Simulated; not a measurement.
## ZrSe3 (P2_1/m) by several functionals

All numbers come from an electronic-structure code. No magnetic order and no zero-point or thermal motion.

An 8-atom cell of ZrSe3 started from a crystallographic database, relaxed with r2SCAN+rVV10. It is monoclinic, P2_1/m (No. 11); a = 5.457 Å, b = 3.764 Å, c = 9.480 Å, β = 97.6° in the conventional setting, 24.12 Å³ an atom. Zr has 8 Se at 2.73–2.90 Å; Se has 4 Zr at 2.73–2.90 Å; Se has 1 Se at 2.35 Å and 2 Zr at 2.74 Å; Se has 1 Se at 2.35 Å and 2 Zr at 2.76 Å.

```cif
data_structure
_symmetry_space_group_name_H-M 'P 1'
_symmetry_Int_Tables_number 1
_cell_length_a 5.4567
_cell_length_b 3.7638
_cell_length_c 9.4798
_cell_angle_alpha 90.000
_cell_angle_beta 97.616
_cell_angle_gamma 90.000
_cell_volume 192.98
loop_
_atom_site_label
_atom_site_type_symbol
_atom_site_fract_x
_atom_site_fract_y
_atom_site_fract_z
_atom_site_occupancy
Zr1 Zr 0.28556 0.25000 0.65630 1
Zr2 Zr 0.71444 0.75000 0.34370 1
Se1 Se 0.76309 0.25000 0.55475 1
Se2 Se 0.23691 0.75000 0.44525 1
Se3 Se 0.45641 0.25000 0.17343 1
Se4 Se 0.54359 0.75000 0.82657 1
Se5 Se 0.88497 0.25000 0.16776 1
Se6 Se 0.11503 0.75000 0.83224 1
```

Gaps on the r2SCAN+rVV10 cell, each the least over its mesh and the special points:

| level | k mesh | gap (eV) | kind | edges | least direct gap (eV) |
| --- | --- | --- | --- | --- | --- |
| PBE | 6×8×4 | 0.39 | indirect | Y₂–Γ (0.80) → Y₂ | 0.68 |
| PBE+SOC | 6×8×4 | 0.33 | indirect | Γ → C₂–Y₂ (0.75) | 0.59 |
| r2SCAN | 6×8×4 | 0.66 | indirect | (-0.104, 0, 0.016) → Y₂ | 0.94 |
| HSE06 | 4×4×2 | 1.09 | indirect | (-0.104, 0, 0.016) → Y₂ | 1.42 |
| PBE0 | 4×4×2 | 1.76 | indirect | (-0.104, 0, 0.016) → Y₂ | 2.09 |

PBE, PBE+SOC: smearing of 0.02 eV; the others have fixed occupations.
Wave cutoffs: 420 eV, 500 eV (r2SCAN).
Points off the special ones are mesh points or PBE's searched band edges, reused at the other levels.

The HSE06 gap is indirect, 1.09 eV (k = (-0.104, 0, 0.016) to Y₂), below the direct gap of 1.42 eV at B. Spin-orbit coupling changes the PBE gap by -0.06 eV, to 0.33 eV.

r2SCAN covers 38 % of the step from PBE to HSE06. For gaps to 0.1 eV, spin-orbit coupling (up to 0.09 eV here) is at the margin. Among these functionals the gap stays indirect.

Only the levels marked +SOC include spin-orbit coupling.

Coordinates of k points refer to the reciprocal vectors of the primitive cell of the runs.

The meshes of the hybrids are coarse, so their gaps aren't converged to the digits shown.

Timing: 7 timed runs behind this (inputs of 8 atoms) took 26 s to 3.6 min of wall time each (median 68 s), on 2 threads of AMD EPYC 7R13 (Zen 3), plus one NVIDIA H100 GPU for 3 of the runs. For example: PBE band structure, 31 s on 2 threads; r2SCAN single point, 39 s on 2 threads; HSE06 single point, 68 s on one NVIDIA H100 GPU, with 2 threads; PBE0 single point, 3.1 min on one NVIDIA H100 GPU, with 2 threads; r2SCAN+rVV10 relaxation, 3.6 min on 2 threads. Launch command of the longest: `dft run input.yaml --threads 2 --pin off --max-ram 18432MiB --backend cpu --events-out ev --progress --plain --runs-dir out`. The times give a sense of scale, and aren't a controlled comparison. The hosts were shared with other jobs. The program was a development build.
